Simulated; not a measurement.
CrB2 under changes of volume

One of the cells (7.817 Å³/atom); the others are scaled copies at fixed shape and fractional positions:

```
Cr B
1.0
     2.97000    0.00000    0.00000
    -1.48500    2.57210    0.00000
     0.00000    0.00000    3.07000
Cr B
1 2
Direct
  0.00000 0.00000 0.00000
  0.66667 0.33333 0.50000
  0.33333 0.66667 0.50000
```

| Item | Value |
| --- | --- |
| Program | unnamed code |
| Functional | r2SCAN |
| Potentials or basis | all-electron LAPW, scalar-relativistic |
| Cutoff | 294 eV (chosen from the basis error) |
| Basis error allowed | 0.002 eV/atom |
| k mesh | 10 × 10 × 9 |
| Occupations | fermi-dirac, width 0.05 eV |
| Spin | collinear spin, ferromagnetic start |
| Starting moments | [3.0, 0.0, 0.0] μB |

```tsv
volume (Å³/atom)	energy over the lowest point (meV/atom)	pressure (GPa)	moment (μB per cell)
7.348	28.02	18.5	1.88
7.505	13.18	12.0	1.92
7.661	4.07	6.5	1.98
7.817	0.00	1.4	2.03
7.974	?	?	?
8.130	6.10	-7.8	2.10
8.286	15.63	-11.8	2.13
```

Problem. What does the run at 7.974 Å³/atom give?

Solution. Energy over the lowest point 0.81 meV/atom; pressure -3.4 GPa; moment 2.07 μB per cell.

Worked out: A Birch-Murnaghan fit of order 3 (a polynomial in V^(-2/3)) to the other rows has its minimum at 7.87 Å³/atom with B0 = V·E''(V) = 244 GPa (rough, since the energies scatter) at fixed shape and positions, which overstates the stiffness. It gives 0.80 meV/atom at 7.974 Å³/atom, against the run's 0.81, and -dE/dV = -3.2 GPa, against -3.4. A parabola through the other rows of the moment, of slope 0.242 μB per Å³/atom there, gives 2.07 μB, against the run's 2.07.

Energies are extrapolated to zero smearing.

Caveats: a cell with one magnetic atom can't hold antiferromagnetic order, which such compounds often take.

Cost: 7 timed runs behind this (r2SCAN single point; inputs of 3 atoms) needed 13 s of wall time each, on 4 threads of Arm Neoverse V1. Launch command: `dft run input.yaml --threads 4 --pin off --max-ram 12288MiB --backend cpu --events-out ev --progress --plain --runs-dir out`. The hosts were shared, and the program was a development build.
